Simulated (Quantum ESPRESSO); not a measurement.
Runs of Quantum ESPRESSO 7.5 on SnS. The structure is cubic, space group Fm-3m (No. 225). Conventional cell: a = 5.800 Å, b = 5.800 Å, c = 5.800 Å, α = 90.00°, β = 90.00°, γ = 90.00°. Around Sn (site symmetry m-3m) lie 6 S at 2.90 Å. Around S (site symmetry m-3m) lie 6 Sn at 2.90 Å. Measurements of this composition are mostly on another form, of space group No. 62.

```tsv
level	potentials or basis	k mesh	form of the LDA correlation	mesh quality	pressure (GPa)
PBEsol	GBRV 1.5 PBEsol	6 × 6 × 6, shifted	-	not flagged	-1.8
PBEsol	GBRV 1.5 PBEsol	4 × 4 × 4, shifted	-	not flagged	(b)
BLYP	GBRV 1.5 PBE	6 × 6 × 6, shifted	-	not flagged	(a)
AM05	GBRV 1.5 PBE	6 × 6 × 6, shifted	-	not flagged	-1.3
WC	GBRV 1.5 PBE	6 × 6 × 6, shifted	-	not flagged	-1.6
LDA	GBRV 1.5 LDA	6 × 6 × 6, shifted	PZ81	not flagged	-3.3
PBEsol	GBRV 1.5 PBEsol	2 × 2 × 2, shifted	-	coarse	-4.7
```

Alike in all rows: task dielectric tensor; no spin polarisation; cell as given; cutoff (eV) 925; smearing fermi-dirac 0.05 eV.

Task: Estimate the missing entries.

Result: (a) 5.6; (b) -1.9.

Caveats: some runs use coarse meshes; the potentials were made for another functional, which shifts forces and pressure (some runs); the cell is more than 3 GPa from zero pressure, which shifts response properties (some runs).

Timing: 7 timed runs behind this (inputs of 2 atoms) took 65 s to 6.2 min of wall time each (median 5.8 min), on one thread of AMD EPYC 7R43 (Zen 3) or Arm Neoverse V2. The hosts were shared with other jobs.
